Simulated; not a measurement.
Theory: DFT PBE, scalar-relativistic, plane waves, PAW. All cells share a 420 eV cutoff and Γ-centred k meshes spaced at most about 0.3 Å⁻¹ (2π included). No spin polarisation.

These are static total energies at zero pressure.

Two relaxed structures of Ge₃N₄:

A.

```
CELL_PARAMETERS angstrom
8.12934 0.00000 0.00000
-4.06467 7.04021 0.00000
0.00000 0.00000 3.11423
ATOMIC_POSITIONS crystal
Ge 0.82907 0.23531 0.75000
Ge 0.59376 0.82907 0.25000
Ge 0.23531 0.40625 0.25000
Ge 0.76469 0.59376 0.75000
Ge 0.40625 0.17094 0.75000
Ge 0.17094 0.76469 0.25000
N 0.66667 0.33333 0.75000
N 0.33333 0.66667 0.25000
N 0.66953 0.97250 0.75000
N 0.69703 0.66953 0.25000
N 0.97250 0.30297 0.25000
N 0.02750 0.69703 0.75000
N 0.33047 0.02750 0.25000
N 0.30297 0.33047 0.75000
```

B.

```
CELL_PARAMETERS angstrom
8.30472 0.00000 0.00000
-4.15236 7.19210 0.00000
0.00000 0.00000 6.00570
ATOMIC_POSITIONS crystal
Ge 0.16766 0.25339 0.02340
Ge 0.48884 0.57157 0.72752
Ge 0.25339 0.16766 0.52340
Ge 0.08273 0.51116 0.72752
Ge 0.91727 0.42843 0.22751
Ge 0.83234 0.08573 0.52340
Ge 0.74661 0.91427 0.02340
Ge 0.51116 0.08273 0.22751
Ge 0.42843 0.91727 0.72752
Ge 0.91427 0.74661 0.52340
Ge 0.57157 0.48884 0.22751
Ge 0.08573 0.83234 0.02340
N 0.67963 0.99596 0.76950
N 0.00404 0.68368 0.76950
N 0.61184 0.65651 0.99968
N 0.04467 0.38816 0.99968
N 0.32037 0.31632 0.26950
N 0.95533 0.34349 0.49968
N 0.68368 0.00404 0.26950
N 0.00000 0.00000 0.02452
N 0.34349 0.95533 0.99968
N 0.31632 0.32037 0.76950
N 0.99596 0.67963 0.26950
N 0.65651 0.61184 0.49968
N 0.00000 0.00000 0.52452
N 0.66667 0.33333 0.16519
N 0.38816 0.04467 0.49968
N 0.33333 0.66667 0.66519
```

**Question.** Which would you expect to be lower, and how large is the difference?

**Answer.** They are level within the accuracy (3 meV/atom apart, with B the lower in these runs). A has space group P6_3/m (No. 176), 12.7 Å³/atom and a gap of 1.82 eV on its mesh; B has space group P31c (No. 159), 12.8 Å³/atom and a gap of 1.94 eV. In A, around Ge lie 4 N at 1.85–1.86 Å; N on a site of symmetry -6 is surrounded by 3 Ge at 1.85 Å; around N on a site of symmetry m lie 3 Ge at 1.86 Å. In B, Ge on its first site has 4 N at 1.84–1.86 Å; Ge on its second site is surrounded by 4 N at 1.86–1.87 Å; N on a site of symmetry 1 has 3 Ge at 1.84–1.87 Å; 3 more sites not described. Origin: A and B, each reached from a Materials Project cell.

Kohn–Sham gaps at this level usually fall short of measured ones.
